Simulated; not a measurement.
The calculation used an electronic-structure code, DFT PBE+D3(BJ), scalar-relativistic, plane waves, PAW. Settings: cutoff 420 eV, Γ-centred meshes spaced at most about 0.3 Å⁻¹, and about 0.25 Å⁻¹ or finer for metals (2π included), Gaussian smearing. No spin polarisation.

All energies are static (0 K, no zero-point motion).

Task: Which of these relaxed structures of SnS₂ is the lowest in energy?
A.

```
CELL_PARAMETERS angstrom
3.86662 0.00000 0.00000
-1.93331 3.34859 0.00000
0.00000 0.00000 5.97698
ATOMIC_POSITIONS crystal
Sn 0.00000 0.00000 0.18316
S 0.66667 0.33333 0.96199
S 0.00000 0.00000 0.55831
```

B.

```
CELL_PARAMETERS angstrom
3.66860 0.00000 0.00000
-1.83430 3.17710 0.00000
0.00000 0.00000 11.65235
ATOMIC_POSITIONS crystal
Sn 0.33333 0.66667 0.62508
Sn 0.66667 0.33333 0.12508
S 0.66667 0.33333 0.75188
S 0.33333 0.66667 0.25188
S 0.00000 0.00000 0.99804
S 0.00000 0.00000 0.49804
```

Result: B. The other, A, lies 0.49 eV/atom higher. Forms: B P6_3mc; A P3m1. Counting S atoms around Sn (those within 1.25 times the shortest such distance or 1.15 times the sum of covalent radii; a plus sign parts nearer from farther groups): B has Sn 6; A has Sn 1+3. Origin: A, invented; B, reached from a Materials Project cell. The lowest form computed isn't among them: it has the cadmium iodide type, space group P-3m1 (No. 164), 22.6 Å³/atom, is reached from a measured cell (COD) and lies under 1 meV/atom below the best shown.

Cells relaxed within their symmetry can be saddle points. Some candidate types were left out of the draw beforehand, so a known form may be missing.
